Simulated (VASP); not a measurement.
Runs of VASP 6.6.1 on CuI (Marshite). Symmetry: F-43m, No. 216, cubic system. The conventional cell has a = 6.063 Å, b = 6.063 Å, c = 6.063 Å, α = 90.00°, β = 90.00°, γ = 90.00°. I (site symmetry -43m) has 4 Cu at 2.63 Å as nearest neighbours. Cu (site symmetry -43m) has 4 I at 2.63 Å as nearest neighbours. 

| task | level | potentials or basis | cell | k mesh | cutoff (eV) | smearing | gap on the mesh (eV) | pressure (GPa) | relaxed volume (Å³/atom) |
| --- | --- | --- | --- | --- | --- | --- | --- | --- | --- |
| single point | RPBE | VASP PAW PBE potentials, release 64 (I, Cu_pv) | as given | 8 × 8 × 8 | 520 | gaussian 0.05 eV | (a) | 1.7 | - |
| relaxation of cell and atoms | r2SCAN+rVV10 | VASP PAW PBE potentials, release 64 (I, Cu) | relaxed | 8 × 8 × 8 | 600 | gaussian 0.05 eV | 1.68 | 0.0 | 26.81 |
| relaxation of cell and atoms | r2SCAN | VASP PAW PBE potentials, release 64 (I, Cu) | relaxed | 8 × 8 × 8 | 600 | gaussian 0.05 eV | (b) | 0.0 | 27.30 |
| relaxation of the atoms | r2SCAN | VASP PAW PBE potentials, release 64 (I, Cu) | atoms relaxed from: atoms moved at random, drawn with an rms of 0.02 Å | 6 × 6 × 6 | 520 | gaussian 0.05 eV | 1.61 | -0.8 | - |

Alike in all rows: no spin polarisation.

Problem. Fill in the values left out.

Solution. (a) 1.25; (b) 1.67.

Caveats: the PAW data sets were made with another functional, which shifts forces and pressure a little; spin-orbit coupling is left out, which moves the levels of the heavy elements.

A k mesh can miss the band edges, and the runs leave out spin-orbit coupling on I.

The runs don't all hold the same shells in valence.

Time and hardware: 4 timed runs behind this (inputs of 2 atoms) needed 22 s to 4.5 min of wall time each, on one MPI rank of Intel Xeon 6975P-C (Granite Rapids) or Intel Xeon Platinum 8488C (Sapphire Rapids). For example: RPBE single point, 22 s; r2SCAN cell relaxation, 89 s; r2SCAN relaxation, 4 min. Launch command of the longest: `mpirun -np 1 vasp_std > vasp.out`. Each time covers all that its run computed. The hosts were shared, so the times are rough.
